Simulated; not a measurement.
**How far is PAW off for NbRh3?**

```
CELL_PARAMETERS angstrom
3.89557 0.00000 0.00000
0.00000 3.89557 0.00000
0.00000 0.00000 3.85700
ATOMIC_POSITIONS crystal
Nb 0.00000 0.00000 0.00000
Rh 0.00000 0.50000 0.50000
Rh 0.50000 0.00000 0.50000
Rh 0.50000 0.50000 0.00000
```

Atoms are numbered in the order listed.

Conventional cell: a = 3.896 Å, b = 3.896 Å, c = 3.857 Å, α = 90.00°, β = 90.00°, γ = 90.00°. Nb (atom 1) is surrounded by 12 Rh at 2.74 to 2.75 Å. Rh (atom 2) is surrounded by 4 Nb at 2.74 Å and 8 Rh at 2.74 to 2.75 Å. Rh (atom 4) is surrounded by 8 Rh at 2.74 Å and 4 Nb at 2.75 Å.

The cell comes from COD entry 1539040, which wasn't checked; take it as a given geometry. The listed cell was then made from it by scaling, straining or moving an atom.

Methods: DFT, LDA, PAW with the program's default frozen-core files, scalar-relativistic; DFT, LDA, all-electron PAW with datasets made for the crystal, scalar-relativistic; DFT, LDA, all-electron LAPW, scalar-relativistic.

For PAW: a Γ-centred 9×9×9 k mesh, Fermi–Dirac smearing of 0.05 eV, cutoff 420 eV, no spin polarisation; the PAW files were made with PBE, and the program remakes their frozen cores for this functional. The crystal-made all-electron datasets (AE datasets) take a cutoff of 280 eV at this cell. LAPW targets a basis error of 0.5 meV/atom. The runs share mesh, smearing and spin set-up. Plane-wave (PAW) pressures include the program's estimate of the Pulay term.

Stress and pressure are positive in compression.

The change that made this cell: equal xx and yy strain of +1 %.

No spin–orbit coupling: at heavy atoms the gradients can be off by tens of per cent for that reason.

In a metal, gradients converge slowly with the k mesh: the values move by tens of per cent from one mesh to another, at times in sign, so only the comparison on one mesh counts.

| quantity | PAW | AE datasets | LAPW |
| --- | --- | --- | --- |
| pressure (GPa) | -12.99 | -12.95 | -12.95 |
| stress xx (GPa) | -13.76 | -13.73 | -13.73 |
| stress zz (GPa) | -11.45 | -11.41 | -11.41 |
| largest principal field gradient Vzz at Rh2 (10²¹ V/m²) | -2.33 | -2.34 | – |
| largest principal field gradient Vzz at Rh4 (10²¹ V/m²) | -2.38 | -2.39 | – |

Timing: 3 timed runs behind this (inputs of 4 atoms) needed 11 s to 3.3 min of wall time each, on one thread of Arm Neoverse V1. Launch command: `dft run input.yaml --threads 1 --pin off --max-ram 4096MiB --backend cpu --events-out ev --progress --plain --runs-dir out`. The hosts were shared with other jobs. The program was a development build.
